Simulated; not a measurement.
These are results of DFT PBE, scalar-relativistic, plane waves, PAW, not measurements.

Cutoff 420 eV; k points 12×12×12 on the computed 4-atom cell (Γ-centred); Gaussian smearing, width 0.05 eV; no spin polarisation.

```
Ag Bi Se
1.0
     2.03736    1.17627    6.35610
    -2.03736    1.17627    6.35610
     0.00000   -2.35254    6.35610
Ag Bi Se
1 1 2
Direct
  0.00000 0.00000 0.00000
  0.50000 0.50000 0.50000
  0.72214 0.72214 0.72214
  0.27786 0.27786 0.27786
```

**Question.** Is this geometry at equilibrium? Which atom feels the largest force?

**Answer.** It isn't. Atom 3 (Se) feels (0.00, 0.00, 3.05) eV/Å, 3.049 eV/Å in size, and symmetry-related atoms feel the same size.

**Question.** Give all forces and the stress.

**Answer.**
```
atom Fx Fy Fz
 Ag1  0.000  0.000   0.000
 Bi2  0.000  0.000   0.000
 Se3  0.000  0.000   3.049
 Se4  0.000  0.000  -3.049
```
Stress (GPa, compression positive):
```
11.08  0.00  0.00
 0.00 11.08  0.00
 0.00  0.00  4.79
```

Spin–orbit coupling is left out, which can shift energies with elements as heavy as these.

Cost: the PBE single point behind this (4 atoms in its input) took 59 s on one thread (processor not recorded). Launch command: `dft run input.yaml --threads 1 --pin off --max-ram 1331MiB --backend cpu --events-out ev --progress --plain --runs-dir out`. The program was a development build.
